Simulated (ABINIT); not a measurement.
Input of an ABINIT 10.8.3 (patched build) run:

Contents of run.abi:

```
pp_dirpath "./"
pseudos "Au.LDA_PW-JTH.xml, Ti.LDA_PW-JTH.xml"

acell 4.61507137 2.9551944 4.947513 Angstrom
rprim
     1.0000000000     0.0000000000     0.0000000000
     0.0000000000     1.0000000000     0.0000000000
     0.0000000000     0.0000000000     1.0000000000
ntypat 2
znucl 79 22
natom 4
typat 1 1 2 2
xred
     0.7500000000     0.5000000000     0.6758895200
     0.2500000000     0.5000000000     0.3241104800
     0.7500000000     0.0000000000     0.1798094900
     0.2500000000     0.0000000000     0.8201905100
chkprim 0
chksymtnons 0
tolsym 1.0e-6

ecut 25.0
pawecutdg 47.0

kptopt 1
ngkpt 5 7 5
nshiftk 1
shiftk 0.0 0.0 0.0

ixc 7

nband 28
occopt 3
tsmear 0.05 eV

nstep 100
tolvrs 1.0e-9

iomode 3
prtwf 0
prtden 0
prteig 0
prtebands 0
enunit 1
prtvol 2
```

Potentials or basis: JTH PAW LDA v2.0.

Launch:

```bash
$ abinit run.abi > log 2>&1
```

What does it give for the pressure?

-9.9 GPa.

Estimate the largest force.

0.358 eV/Å.

What does it give for the band gap on the k mesh?

None (metal or under the smearing width).

Stress tensor (GPa, compression positive):
```
 -9.32   0.00   0.00
  0.00 -11.03   0.00
  0.00   0.00  -9.41
```

Spin-orbit coupling is left out, which matters for the levels of Au.

Run time: the LDA single point behind this (4 atoms in its input) needed 4.3 min on one thread of Arm Neoverse V1. The host was shared, so the time is rough.
